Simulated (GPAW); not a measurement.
Runs of GPAW 26.7.0 on TiSe2. The structure is trigonal, space group P-3m1 (No. 164). Conventional cell: a = 3.536 Å, b = 3.536 Å, c = 6.004 Å, α = 90.00°, β = 90.00°, γ = 120.00°. Se (site symmetry 3m) is surrounded by 3 Ti at 2.55 Å. Ti (site symmetry -3m) is surrounded by 6 Se at 2.55 Å. 

```csv
task,level,potentials or basis,spin,U,cell,band path,band points,spin axis theta (degrees),spin axis phi (degrees),soc after scf,gap on the mesh (eV),pressure (GPa),relaxed volume (Å³/atom),largest force (eV/Å)
band structure,r2SCAN+U,"GPAW PAW data sets (gpaw-data 1.2.1), pw",off,Ti d U = 4 eV,as given,"GMKGALHA,LM,KH",80,-,-,-,0.24,(a),-,0.05
band structure,RPBE,"the program's PAW data sets (release 1.2.1) made for this functional, pw","SOC, no magnetisation",-,as given,"GMKGALHA,LM,KH",100,90,45,second variation,-,3.9,-,0.21
relaxation of cell and atoms,M06-L,"GPAW PAW data sets (gpaw-data 1.2.1), pw",off,-,relaxed,-,-,-,-,-,none,0.4,(b),0.04
relaxation of cell and atoms,revPBE+D3,"the program's PAW data sets (release 1.2.1) made for this functional, pw",off,-,relaxed,-,-,-,-,-,none,0.1,21.89,0.02
```

Alike in all rows: k mesh 6 × 6 × 3; cutoff (eV) 600; smearing fermi-dirac 0.05 eV.

Question: Fill in the values left out.

Answer: (a) 4.0; (b) 21.78.

Caveats: the PAW data sets were made with another functional, which shifts forces and pressure a little (some runs); the real-space grid changes only in steps as the cell moves (some runs); spin-orbit coupling was added after a scalar SCF, so levels and gaps hold it while energy, forces, pressure and moments don't (some runs); this program's spin-orbit splittings come out too wide for heavy elements (some runs); this functional lacks dispersion, which binds the layers, so the pressure and a relaxed spacing across them are unreliable (some runs).

A k mesh can miss the band edges, and rows without SOC leave out spin-orbit coupling on Se.

A gap of «none» marks a metal or a gap under the smearing width.

Runs at the PBE level aren't shown here.

Wall times with 3 atoms in the input: RPBE band structure, 76 s; revPBE+D3 cell relaxation, 1.7 min; r2SCAN+U band structure, 3 min; M06-L cell relaxation, 22 min. They ran on one thread of Arm Neoverse V1. This isn't a like-for-like benchmark. The hosts were shared with other jobs, which can slow a run.
